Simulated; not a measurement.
A plane-wave DFT run (scalar-relativistic PAW potentials unless the input names others): input and command.

```yaml
crystal:
  lattice:
    - [5.8965508765, 0.0, 0.0]
    - [-2.9482754383, 5.1065628538, 0.0]
    - [0.0, 0.0, 7.8409581388]
  atoms:
    - { symbol: Rb, position: [0.0, 0.0, 0.0] }
    - { symbol: Sc, position: [0.0, 0.0, 0.5] }
    - { symbol: W, position: [0.3333333333, 0.6666666667, 0.2684658035] }
    - { symbol: W, position: [0.6666666667, 0.3333333333, 0.7315341965] }
    - { symbol: O, position: [0.1655027303, 0.8344972697, 0.3404204914] }
    - { symbol: O, position: [0.8344972697, 0.1655027303, 0.6595795086] }
    - { symbol: O, position: [0.1655027303, 0.3310054606, 0.3404204914] }
    - { symbol: O, position: [0.8344972697, 0.6689945394, 0.6595795086] }
    - { symbol: O, position: [0.6689945394, 0.8344972697, 0.3404204914] }
    - { symbol: O, position: [0.3310054606, 0.1655027303, 0.6595795086] }
    - { symbol: O, position: [0.3333333333, 0.6666666667, 0.0449503955] }
    - { symbol: O, position: [0.6666666667, 0.3333333333, 0.9550496045] }
basis:
  ecutwfc: 420
kpoints:
  mp_grid: { grid: [6, 6, 4] }
hamiltonian:
  xc: pbe
  hubbard: { sites: [{ species: W, l: d, u_eff: 6.2 }] }
scf:
  occupations: { method: gaussian, width: 0.02 }
output:
  forces: true
  eigenvalues: true
  stress: true
magnetization:
  spin_polarized: true
```

```bash
dft run input.yaml --threads 2 --pin off --max-ram 5120MiB --backend cpu --events-out ev --progress --plain --runs-dir out
```

Abridged log:
```
Basis set: ecut = 420 eV, 4599 PW (Γ), exchange–correlation on 80×80×108 points (8 copies of the dense FFT grid, shifted against one another)
Bands: 65, of which v1, the nominal top of the filled ones, is band 48 counted from 1 (47 counted from 0)
Symmetry: 12 space group operations
k-points: 24 of 144
SCF iter   1: F=—  HF=-30715.950794 eV  |F-HF|=—  |Δ(HF+E_count)|=         —  Δρ=4.43e-2 (↑4.43e-2 ↓4.43e-2) dr2=3.15e1  dr2_m=0.00e0  M=0.000 μB ∫|m|=0.000 μB  β_m=0.30  ethr=3.10e-3  ⟨swp⟩=6.0  Hψ=6046  notcnv=0  defer=14
spin=Collinear: Resta preconditioning applied to the charge; magnetization (m = ρ↑ − ρ↓) channel mixes plain (no charge-response kernel on spin).
SCF iter   2: F=—  HF=-30709.831037 eV  |F-HF|=—  |Δ(HF+E_count)|=    6.12e0  Δρ=1.97e-2 (↑1.97e-2 ↓1.97e-2) dr2=5.64e0  dr2_m=0.00e0  M=0.000 μB ∫|m|=0.000 μB  β_m=0.38  ethr=3.10e-3  ⟨swp⟩=3.0  Hψ=2971  notcnv=0  defer=236
SCF iter   3: F=—  HF=-30708.713435 eV  |F-HF|=—  |Δ(HF+E_count)|=    1.12e0  Δρ=1.06e-2 (↑1.06e-2 ↓1.06e-2) dr2=1.23e0  dr2_m=0.00e0  M=0.000 μB ∫|m|=0.000 μB  β_m=0.56  ethr=3.10e-3  ⟨swp⟩=3.5  Hψ=3159  notcnv=0  defer=238
SCF iter   4: F=—  HF=-30708.482507 eV  |F-HF|=—  |Δ(HF+E_count)|=   2.31e-1  Δρ=5.20e-3 (↑5.20e-3 ↓5.20e-3) dr2=3.43e-1  dr2_m=0.00e0  M=0.000 μB ∫|m|=0.000 μB  β_m=0.56  ethr=1.28e-3  ⟨swp⟩=2.1  Hψ=2462  notcnv=0  defer=256
Mixer restart at iter 4: flushing history
SCF iter   5: F=—  HF=-30708.489151 eV  |F-HF|=—  |Δ(HF+E_count)|=         —  Δρ=2.42e-3 (↑2.42e-3 ↓2.42e-3) dr2=8.75e-2  dr2_m=0.00e0  M=0.000 μB ∫|m|=0.000 μB  β_m=0.56  ethr=3.58e-4  ⟨swp⟩=2.1  Hψ=2201  notcnv=0  defer=257
SCF iter   6: F=—  HF=-30708.502599 eV  |F-HF|=—  |Δ(HF+E_count)|=   1.34e-2  Δρ=1.65e-3 (↑1.65e-3 ↓1.65e-3) dr2=3.70e-2  dr2_m=0.00e0  M=0.000 μB ∫|m|=0.000 μB  β_m=0.59  ethr=9.11e-5  ⟨swp⟩=2.2  Hψ=2401  notcnv=0  defer=258
SCF iter   7: F=—  HF=-30708.507460 eV  |F-HF|=—  |Δ(HF+E_count)|=   4.86e-3  Δρ=1.28e-3 (↑1.28e-3 ↓1.28e-3) dr2=2.30e-2  dr2_m=0.00e0  M=0.000 μB ∫|m|=0.000 μB  β_m=0.60  ethr=3.85e-5  ⟨swp⟩=2.5  Hψ=2308  notcnv=0  defer=258
SCF iter   8: F=—  HF=-30708.509379 eV  |F-HF|=—  |Δ(HF+E_count)|=   1.92e-3  Δρ=2.28e-4 (↑2.28e-4 ↓2.28e-4) dr2=1.49e-3  dr2_m=0.00e0  M=0.000 μB ∫|m|=0.000 μB  β_m=0.80  ethr=2.39e-5  ⟨swp⟩=2.2  Hψ=2184  notcnv=0  defer=258
SCF iter   9: F=—  HF=-30708.510514 eV  |F-HF|=—  |Δ(HF+E_count)|=   1.13e-3  Δρ=1.33e-4 (↑1.33e-4 ↓1.33e-4) dr2=2.93e-4  dr2_m=0.00e0  M=0.000 μB ∫|m|=0.000 μB  β_m=0.79  ethr=1.55e-6  ⟨swp⟩=2.0  Hψ=2105  notcnv=0  defer=258
SCF iter  10: F=—  HF=-30708.510543 eV  |F-HF|=—  |Δ(HF+E_count)|=   2.95e-5  Δρ=8.69e-5 (↑8.69e-5 ↓8.69e-5) dr2=6.53e-5  dr2_m=0.00e0  M=0.000 μB ∫|m|=0.000 μB  β_m=0.68  ethr=3.05e-7  ⟨swp⟩=2.0  Hψ=2019  notcnv=0  defer=258
SCF iter  11: F=—  HF=-30708.510795 eV  |F-HF|=—  |Δ(HF+E_count)|=   2.52e-4  Δρ=1.73e-5 (↑1.73e-5 ↓1.73e-5) dr2=4.18e-6  dr2_m=0.00e0  M=0.000 μB ∫|m|=0.000 μB  β_m=0.79  ethr=6.80e-8  ⟨swp⟩=2.0  Hψ=2001  notcnv=0  defer=258
SCF iter  12: F=—  HF=-30708.510800 eV  |F-HF|=—  |Δ(HF+E_count)|=   4.63e-6  Δρ=5.69e-6 (↑5.69e-6 ↓5.69e-6) dr2=4.46e-7  dr2_m=0.00e0  M=0.000 μB ∫|m|=0.000 μB  β_m=0.89  ethr=4.36e-9  ⟨swp⟩=2.0  Hψ=1839  notcnv=0  defer=258
SCF iter  13: F=-30708.510800 eV  HF=-30708.510800 eV  |F-HF|=1.23e-8  |Δ(HF+E_count)|=   6.05e-7  Δρ=1.36e-6 (↑1.36e-6 ↓1.36e-6) dr2=2.94e-8  dr2_m=0.00e0  M=0.000 μB ∫|m|=0.000 μB  ethr=1.04e-10  ⟨swp⟩=13.2  Hψ=8319  notcnv=0
SCF 1 converged in 13 iterations: F = -30708.510800 eV  dr2 = 2.94e-8
SCF converged after 13 iterations
Magnetization: 0.0000 μB (48.0000 up, 48.0000 down)
Absolute magnetization: 0.0000 μB (∫|ρ↑−ρ↓|)
Spin contamination: 0.0000 ħ² per cell (⟨S²⟩ above its minimum at these occupations)
Per-site moments (μB) at R_I (Å): [(0.0, 1.30325621), (0.0, 0.86750200), (0.0, 0.72293716), (0.0, 0.72293716), (0.0, 0.74437311), (0.0, 0.74437311), (0.0, 0.74437311), (0.0, 0.74437311), (0.0, 0.74437311), (0.0, 0.74437311), (0.0, 0.72293716), (0.0, 0.72293716)]
Free energy (F): -30708.510800 eV
Harris-Foulkes:  -30708.510800 eV  (|F-HF|=1.23e-8)
Internal energy: -30708.510800 eV  (E = F + TS)
E sigma→0 (E₀):  -30708.510800 eV
Fermi energy:    4.629249 eV
--- Forces (eV/Å), atoms counted from 1 ---
  atom   1  Rb     0.00000000     0.00000000     0.00000000
  atom   2  Sc     0.00000000     0.00000000     0.00000000
  atom   3  W      0.00000000     0.00000000    -0.00064469
  atom   4  W      0.00000000     0.00000000     0.00064469
  atom   5  O      0.00006723    -0.00003881     0.00044400
  atom   6  O     -0.00006723     0.00003881    -0.00044400
  atom   7  O      0.00000000     0.00007763     0.00044400
  atom   8  O      0.00000000    -0.00007763    -0.00044400
  atom   9  O     -0.00006723    -0.00003881     0.00044400
  atom  10  O      0.00006723     0.00003881    -0.00044400
  atom  11  O      0.00000000     0.00000000    -0.00034757
  atom  12  O      0.00000000     0.00000000     0.00034757
--- Stress (GPa, compression-positive) ---
       -0.005732       0.000000       0.000000
        0.000000      -0.005732       0.000000
        0.000000       0.000000       0.004453
  P = ⅓ Tr σ = -0.0023 GPa (-0.023 kbar)
Occupation matrices written to <dir>
```

Apart from outputs, empty bands and the relaxation, which only the reference makes, the input differs from a reference run on usual settings in magnetization: not typed → {"spin_polarized": true}. The reference, at the same geometry, ended its own course with pressure 0.00 GPa, largest force 0.001 eV/Å, gap on the mesh 4.18 eV. This run converged in 13 SCF iterations with an energy at zero smearing within 0.01 meV/atom of the reference's, pressure 0.00 GPa, largest force 0.001 eV/Å, gap on the mesh 4.18 eV.

Time: 8.2 s on 2 threads of AMD EPYC 9R45 96-Core Processor (Zen 5), with other jobs on the host, peak memory 1.1 GiB.